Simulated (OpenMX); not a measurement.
# Pt (Fm-3m) in OpenMX: equation of state

Aim: energy against volume of Pt in PBE, for its equilibrium volume and stiffness.

All numbers are computed with OpenMX 3.8.5; they aren't measurements. Logs are shortened: lines on timing, memory, paths and dates and some standing lists are left out, and cuts for length are marked.

## Step 1: The structure

Symmetry: Fm-3m, No. 225, cubic system. The conventional cell has a = 3.922 Å, b = 3.922 Å, c = 3.922 Å, α = 90.00°, β = 90.00°, γ = 90.00°. Pt (site symmetry m-3m) is surrounded by 12 Pt at 2.77 Å.

## Step 2: Single point, PBE, 14.78 Å³/atom (volume scaled by 0.98)

Contents of Pt.dat:

```
System.CurrrentDirectory             ./
System.Name                          Pt
DATA.PATH                            ./DFT_DATA13
level.of.stdout                      1
level.of.fileout                     0
Species.Number                       1
<Definition.of.Atomic.Species
  Pt  Pt7.0-s3p2d2f1         Pt_PBE13
Definition.of.Atomic.Species>

Atoms.Number                         1
Atoms.SpeciesAndCoordinates.Unit     FRAC
<Atoms.SpeciesAndCoordinates
    1  Pt    0.0000000000    0.0000000000    0.0000000000   8.000  8.000
Atoms.SpeciesAndCoordinates>

Atoms.UnitVectors.Unit               Ang
<Atoms.UnitVectors
     0.0000000000    1.9477392008    1.9477392008
     1.9477392008    0.0000000000    1.9477392008
     1.9477392008    1.9477392008    0.0000000000
Atoms.UnitVectors>

scf.XcType                           GGA-PBE
scf.SpinPolarization                 off
scf.ElectronicTemperature            580.226
scf.maxIter                          100
scf.EigenvalueSolver                 band
scf.Kgrid                            13 13 13
scf.Mixing.Type                      rmm-diisk
scf.Init.Mixing.Weight               0.05
scf.Min.Mixing.Weight                0.001
scf.Max.Mixing.Weight                0.3
scf.Mixing.History                   25
scf.Mixing.StartPulay                8
scf.criterion                        1.0e-8
MD.Type                              nomd
scf.Ngrid                            25 25 25
scf.energycutoff                     350.0
```

Potentials or basis: OpenMX 2013 PBE set, Pt7.0-s3p2d2f1, fixed grid of 25 × 25 × 25 points.

Launch:

```console
openmx Pt.dat -nt 1 > Pt.std
```

Pt.out:

```text
Required cutoff energy (Ryd) for 3D-grids = 341.4930
      Used cutoff energy (Ryd) for 3D-grids = 341.4930, 341.4930, 341.4930
  Num. of grids of a-, b-, and c-axes = 25, 25, 25

  Num.Grid1.    25
  Num.Grid2.    25
  Num.Grid3.    25

  Cell_Volume =     99.728415338768 (Bohr^3)
  GridVol     =      0.006382618582 (Bohr^3)
  Cell vectors (bohr) of the grid cell (gtv)
    gtv_a =  0.000000000000,  0.147227735469,  0.147227735469
    gtv_b =  0.147227735469,  0.000000000000,  0.147227735469
    gtv_c =  0.147227735469,  0.147227735469,  0.000000000000
    |gtv_a| =  0.208211460258
    |gtv_b| =  0.208211460258
    |gtv_c| =  0.208211460258

***********************************************************

***********************************************************
                  SCF history at MD= 1
***********************************************************

   SCF=   1  NormRD=  1.000000000000  Uele= -15.169352873964
   SCF=   2  NormRD=  0.728422441539  Uele= -15.223700628609
   SCF=   3  NormRD=  0.606384652141  Uele= -15.323822763541
   SCF=   4  NormRD=  0.328310285959  Uele= -15.554087976829
   SCF=   5  NormRD=  0.191542647076  Uele= -15.663565725228
   SCF=   6  NormRD=  0.120036552557  Uele= -15.715547455437
   SCF=   7  NormRD=  0.079057420575  Uele= -15.740447861432
   SCF=   8  NormRD=  0.053524382971  Uele= -15.752601567592
   SCF=   9  NormRD=  0.003460784198  Uele= -15.764355992304
   SCF=  10  NormRD=  0.000186076712  Uele= -15.766287078120
   SCF=  11  NormRD=  0.000003770390  Uele= -15.766257551901
   SCF=  12  NormRD=  0.000001030878  Uele= -15.766259899831
   SCF=  13  NormRD=  0.000000319856  Uele= -15.766259576179
   SCF=  14  NormRD=  0.000000037018  Uele= -15.766259352887
   SCF=  15  NormRD=  0.000000001440  Uele= -15.766259324703
   SCF=  16  NormRD=  0.000000000141  Uele= -15.766259323756

***********************************************************
        Total energy (Hartree) at MD = 1
***********************************************************

  Uele.        -15.766259323756

  Ukin.         34.309716357578
  UH0.       -1754.031762444392
  UH1.           0.010693781118
  Una.         -21.638443295870
  Unl.         -14.214246173265
  Uxc0.         -7.013256114862
  Uxc1.         -7.013256114862
  Ucore.      1678.059058049391
  Uhub.          0.000000000000
  Ucs.           0.000000000000
  Uzs.           0.000000000000
  Uzo.           0.000000000000
  Uef.           0.000000000000
  UvdW           0.000000000000
  Utot.        -91.531495955165

  Note:
[... 19 lines left out ...]
  (see also PRB 72, 045121(2005) for the energy contributions)

  Chemical potential (Hartree)      -0.169893599574

***********************************************************
           Eigenvalues (Hartree) of SCF KS-eq.
***********************************************************

   Chemical Potential (Hatree) =  -0.16989359957434
   Number of States            =  15.99999999999998
   Eigenvalues
              Up-spin           Down-spin

   kloop=0
   k1=  -0.46154 k2=  -0.46154 k3=  -0.46154

    1   -2.12624388378469  -2.12624388378469
    2   -2.10987507560406  -2.10987507560406
    3   -2.10987503514616  -2.10987503514616
    4   -0.44717150784544  -0.44717150784544
    5   -0.31548156569942  -0.31548156569942
    6   -0.31548149764754  -0.31548149764754
[... 8 lines left out ...]
   15    1.23311409597607   1.23311409597607
   16    1.30647152332360   1.30647152332360
   [... 10 higher levels ...]

   kloop=1
   k1=  -0.46154 k2=  -0.46154 k3=  -0.38461

    1   -2.12531841343621  -2.12531841343621
    2   -2.11029147464862  -2.11029147464862
    3   -2.11006911739135  -2.11006911739135
    4   -0.44008741734217  -0.44008741734217
    5   -0.32088710812167  -0.32088710812167
    6   -0.30797796093663  -0.30797796093663
[... 8 lines left out ...]
   15    1.21002470838409   1.21002470838409
   16    1.26361589293050   1.26361589293050
   [... 10 higher levels ...]

   [... 1096 further k-points ...]

   kloop=1098
   k1=   0.00000 k2=  -0.00000 k3=   0.00000

    1   -2.10673154851217  -2.10673154851217
    2   -2.10666307218564  -2.10666307218564
    3   -2.10666303216348  -2.10666303216348
    4   -0.55080815385646  -0.55080815385646
    5   -0.31337937830927  -0.31337937830927
    6   -0.31288095604947  -0.31288095604947
[... 8 lines left out ...]
   15    1.20049409353920   1.20049409353920
   16    1.20052196229242   1.20052196229242
   [... 10 higher levels ...]

***********************************************************
                   Mulliken populations
***********************************************************

  Total spin moment (muB)   0.000000000

                    Up spin      Down spin     Sum           Diff
      1   Pt      8.000000000  8.000000000  16.000000000   0.000000000

 Sum of MulP: up   =     8.00000 down          =     8.00000
              total=    16.00000 ideal(neutral)=    16.00000

  Decomposed Mulliken populations

    1   Pt          Up spin      Down spin     Sum           Diff
            multiple
  s           0    0.320622474  0.320622474   0.641244949   0.000000000
   sum over m      0.320622474  0.320622474   0.641244949   0.000000000
  s           1    0.005041545  0.005041545   0.010083089   0.000000000
   sum over m      0.005041545  0.005041545   0.010083089   0.000000000
  s           2    0.000853992  0.000853992   0.001707985   0.000000000
   sum over m      0.000853992  0.000853992   0.001707985   0.000000000
   sum over m+mul  0.326518011  0.326518011   0.653036023   0.000000000
  px          0    0.996692379  0.996692379   1.993384759   0.000000000
  py          0    0.996692375  0.996692375   1.993384750   0.000000000
  pz          0    0.996692366  0.996692366   1.993384732   0.000000000
   sum over m      2.990077120  2.990077120   5.980154241   0.000000000
  px          1    0.117761034  0.117761034   0.235522068   0.000000000
  py          1    0.117760734  0.117760734   0.235521467   0.000000000
  pz          1    0.117760666  0.117760666   0.235521332   0.000000000
   sum over m      0.353282433  0.353282433   0.706564867   0.000000000
   sum over m+mul  3.343359554  3.343359554   6.686719107   0.000000000
  d3z^2-r^2   0    0.882815892  0.882815892   1.765631785   0.000000000
  dx^2-y^2    0    0.882815615  0.882815615   1.765631230   0.000000000
  dxy         0    0.813051218  0.813051218   1.626102436   0.000000000
  dxz         0    0.813050729  0.813050729   1.626101459   0.000000000
  dyz         0    0.813051706  0.813051706   1.626103411   0.000000000
   sum over m      4.204785160  4.204785160   8.409570320   0.000000000
  d3z^2-r^2   1    0.012729085  0.012729085   0.025458171   0.000000000
  dx^2-y^2    1    0.012728956  0.012728956   0.025457911   0.000000000
  dxy         1    0.007791823  0.007791823   0.015583646   0.000000000
  dxz         1    0.007791780  0.007791780   0.015583559   0.000000000
  dyz         1    0.007791794  0.007791794   0.015583587   0.000000000
   sum over m      0.048833437  0.048833437   0.097666874   0.000000000
   sum over m+mul  4.253618597  4.253618597   8.507237195   0.000000000
  f5z^2-3r^2  0    0.011656216  0.011656216   0.023312432   0.000000000
  f5xz^2-xr^2 0    0.010054862  0.010054862   0.020109725   0.000000000
  f5yz^2-yr^2 0    0.010054863  0.010054863   0.020109727   0.000000000
  fzx^2-zy^2  0    0.009094061  0.009094061   0.018188123   0.000000000
  fxyz        0    0.014253014  0.014253014   0.028506027   0.000000000
  fx^3-3*xy^2 0    0.010695417  0.010695417   0.021390834   0.000000000
  f3yx^2-y^3  0    0.010695404  0.010695404   0.021390808   0.000000000
   sum over m      0.076503837  0.076503837   0.153007675   0.000000000
   sum over m+mul  0.076503837  0.076503837   0.153007675   0.000000000

***********************************************************
       xyz-coordinates (Ang) and forces (Hartree/Bohr)
***********************************************************

<coordinates.forces
  1
    1    Pt     0.00000   0.00000   0.00000  -0.000000000000 -0.000000000000 -0.000000000000
coordinates.forces>

***********************************************************
       Fractional coordinates of the final structure
***********************************************************

     1     Pt     0.00000000000000   0.00000000000000   0.00000000000000
```

It took 1.9 min on 1 thread of Arm Neoverse V1, shared host; peak memory 0.57 GiB.

Results:

- Free energy: -2490.7165 eV
- Band gap on the k mesh: none (metal or under the smearing width)

Caveat: the basis of atomic orbitals isn't converged, which shifts pressures, moduli and gaps.

## Step 3: Single point, PBE, 15.38 Å³/atom (volume scaled by 1.02)

Changes to Pt.dat since step 2:

```diff
@@ -18,5 +18,5 @@
 <Atoms.UnitVectors
-     0.0000000000    1.9477392008    1.9477392008
-     1.9477392008    0.0000000000    1.9477392008
-     1.9477392008    1.9477392008    0.0000000000
+     0.0000000000    1.9738864712    1.9738864712
+     1.9738864712    0.0000000000    1.9738864712
+     1.9738864712    1.9738864712    0.0000000000
 Atoms.UnitVectors>
```

Potentials or basis: OpenMX 2013 PBE set, Pt7.0-s3p2d2f1, fixed grid of 25 × 25 × 25 points.

Launch:

```console
openmx Pt.dat -nt 1 > Pt.std
```

Run time: 1.9 min. Hardware: 1 thread of Arm Neoverse V1, shared host; peak memory 0.56 GiB.

Results (log left out):

- Free energy: -2490.7648 eV
- Band gap on the k mesh: none (metal or under the smearing width)

Caveat: the basis of atomic orbitals isn't converged, which shifts pressures, moduli and gaps.

## Step 4: Single point, PBE, 14.48 Å³/atom (volume scaled by 0.96)

Changes to Pt.dat since step 3:

```diff
@@ -18,5 +18,5 @@
 <Atoms.UnitVectors
-     0.0000000000    1.9738864712    1.9738864712
-     1.9738864712    0.0000000000    1.9738864712
-     1.9738864712    1.9738864712    0.0000000000
+     0.0000000000    1.9343981026    1.9343981026
+     1.9343981026    0.0000000000    1.9343981026
+     1.9343981026    1.9343981026    0.0000000000
 Atoms.UnitVectors>
```

Launch:

```console
openmx Pt.dat -nt 1 > Pt.std
```

Run time: 1.9 min. Hardware: 1 thread of Arm Neoverse V1, shared host; peak memory 0.58 GiB.

It converged, with:

```yaml
Free_energy: -2490.6729 eV
Band_gap_on_the_k_mesh: none (metal or under the smearing width)
```

Caveat: the basis of atomic orbitals isn't converged, which shifts pressures, moduli and gaps.

## Step 5: Single point, PBE, 15.68 Å³/atom (volume scaled by 1.04)

Changes to Pt.dat since step 4:

```diff
@@ -18,5 +18,5 @@
 <Atoms.UnitVectors
-     0.0000000000    1.9343981026    1.9343981026
-     1.9343981026    0.0000000000    1.9343981026
-     1.9343981026    1.9343981026    0.0000000000
+     0.0000000000    1.9867042750    1.9867042750
+     1.9867042750    0.0000000000    1.9867042750
+     1.9867042750    1.9867042750    0.0000000000
 Atoms.UnitVectors>
```

Launch:

```console
openmx Pt.dat -nt 1 > Pt.std
```

It took 83 s on 1 thread of Arm Neoverse V1, shared host; peak memory 0.51 GiB.

The run converged. Its results:

- Free energy: -2490.7720 eV
- Band gap on the k mesh: none (metal or under the smearing width)

Caveat: the basis of atomic orbitals isn't converged, which shifts pressures, moduli and gaps.

## Step 6: Single point, PBE, 14.18 Å³/atom (volume scaled by 0.94)

Changes to Pt.dat since step 5:

```diff
@@ -18,5 +18,5 @@
 <Atoms.UnitVectors
-     0.0000000000    1.9867042750    1.9867042750
-     1.9867042750    0.0000000000    1.9867042750
-     1.9867042750    1.9867042750    0.0000000000
+     0.0000000000    1.9208704006    1.9208704006
+     1.9208704006    0.0000000000    1.9208704006
+     1.9208704006    1.9208704006    0.0000000000
 Atoms.UnitVectors>
```

Potentials or basis: OpenMX 2013 PBE set, Pt7.0-s3p2d2f1, fixed grid of 25 × 25 × 25 points.

Launch:

```console
openmx Pt.dat -nt 1 > Pt.std
```

Wall time 1.9 min (1 thread of Arm Neoverse V1, shared host); peak memory 0.58 GiB.

It converged, with:

| Property | Result |
| --- | --- |
| Free energy | -2490.6143 eV |
| Band gap on the k mesh | none (metal or under the smearing width) |

Caveat: the basis of atomic orbitals isn't converged, which shifts pressures, moduli and gaps.

## Step 7: Single point, PBE, 15.98 Å³/atom (volume scaled by 1.06)

Changes to Pt.dat since step 6:

```diff
@@ -18,5 +18,5 @@
 <Atoms.UnitVectors
-     0.0000000000    1.9208704006    1.9208704006
-     1.9208704006    0.0000000000    1.9208704006
-     1.9208704006    1.9208704006    0.0000000000
+     0.0000000000    1.9993587835    1.9993587835
+     1.9993587835    0.0000000000    1.9993587835
+     1.9993587835    1.9993587835    0.0000000000
 Atoms.UnitVectors>
```

Launch:

```console
openmx Pt.dat -nt 1 > Pt.std
```

Wall time 82 s (1 thread of Arm Neoverse V1, shared host); peak memory 0.4 GiB.

Results (log left out):

| Quantity | Value |
| --- | --- |
| Free energy | -2490.7701 eV |
| Band gap on the k mesh | none (metal or under the smearing width) |

Caveat: the basis of atomic orbitals isn't converged, which shifts pressures, moduli and gaps.

## Step 8: Equation of state, PBE

Potentials or basis: OpenMX 2013 PBE set, Pt7.0-s3p2d2f1, fixed grid of 25 × 25 × 25 points.

This step only gathers the single runs of the series.

Results:

* Equilibrium volume: 15.76 Å³/atom
* Bulk modulus: 257 GPa
* Pressure derivative of the bulk modulus: 5.0 (rough: it moves with the points fitted)

Energy against volume, from the lowest point:
| volume (Å³/atom) | energy (meV/atom) |
| --- | --- |
| 14.175 | 157.69 |
| 14.477 | 99.07 |
| 14.778 | 55.49 |
| 15.080 | 25.11 |
| 15.381 | 7.11 |
| 15.683 | 0.00 |
| 15.985 | 1.81 |

Caveat: volumes in these bases differ from converged ones by about 1 %, for some elements by several; the basis of atomic orbitals isn't converged, which shifts pressures, moduli and gaps. Zero-point motion and thermal expansion aren't in these numbers.
